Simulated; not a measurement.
## MnCl2 (Scacchite): the effect of starting spin order

The system is MnCl2 (Scacchite).

```
Mn Cl
1.0
     1.84300    1.06406    5.82333
    -1.84300    1.06406    5.82333
     0.00000   -2.12811    5.82333
Mn Cl
1 2
Cartesian
  0.0000 0.0000 0.0000
  0.0000 0.0000 13.1025
  0.0000 0.0000 4.3675
```

Alike in all runs:

- Program: an electronic-structure code
- Task: single point
- Functional: PBE
- Potentials or basis: built-in PAW
- Cutoff: 420 eV (not typed: the program's choice for these potentials)
- k mesh: 9 × 9 × 9
- Occupations: fermi-dirac, width 0.05 eV

| starting spin order | spin | starting moments | energy over the lowest run (meV/atom) | gap on the mesh (eV) | pressure (GPa) | largest force (eV/Å) | final net moment (μB) | final largest site moment (μB) |
| --- | --- | --- | --- | --- | --- | --- | --- | --- |
| spin off | no spin polarisation | - | ? | ? | ? | ? | ? | ? |
| fm | collinear spin, ferromagnetic start | [4.0, 0.0, 0.0] μB | 0.0 | 1.73 | -0.6 | 0.53 | 5.00 | 4.41 |
| random | collinear spin, random start | [-1.07, 0.0, 0.0] μB | 0.0 | 1.73 | -0.6 | 0.53 | -5.00 | 4.41 |

Q: What does the run with starting spin order spin off give?

A: Energy over the lowest run 938.3 meV/atom; gap on the mesh none; pressure -11.3 GPa; largest force 1.75 eV/Å; final net moment 0.00 μB; final largest site moment 0.00 μB.

Caveats: the cell's inner coordinates are idealised or old, which leaves forces on the atoms; odd divisions of the mesh miss points on the zone boundary, where band edges often lie, so the gap on the mesh can be too wide (some runs); a cell with one magnetic atom can't hold antiferromagnetic order, which such compounds often take (some runs); an odd number of electrons without spin polarisation forces a metal (some runs); a magnetic or distorted state may lie lower (some runs); semilocal functionals often make such compounds metallic where correlation or magnetic order opens a gap, which also shifts bond lengths (some runs).

A k mesh can miss the band edges.

A gap of «none» marks a metal or a gap under the smearing width.

Cost: 3 timed runs behind this (PBE single point; inputs of 3 atoms) needed 4.4 to 11 s of wall time each, on 2 threads of Arm Neoverse V1. Launch command: `dft run input.yaml --threads 2 --pin off --max-ram 5632MiB --backend cpu --events-out ev --progress --plain --runs-dir out`. The hosts were shared with other jobs. The program was a development build.
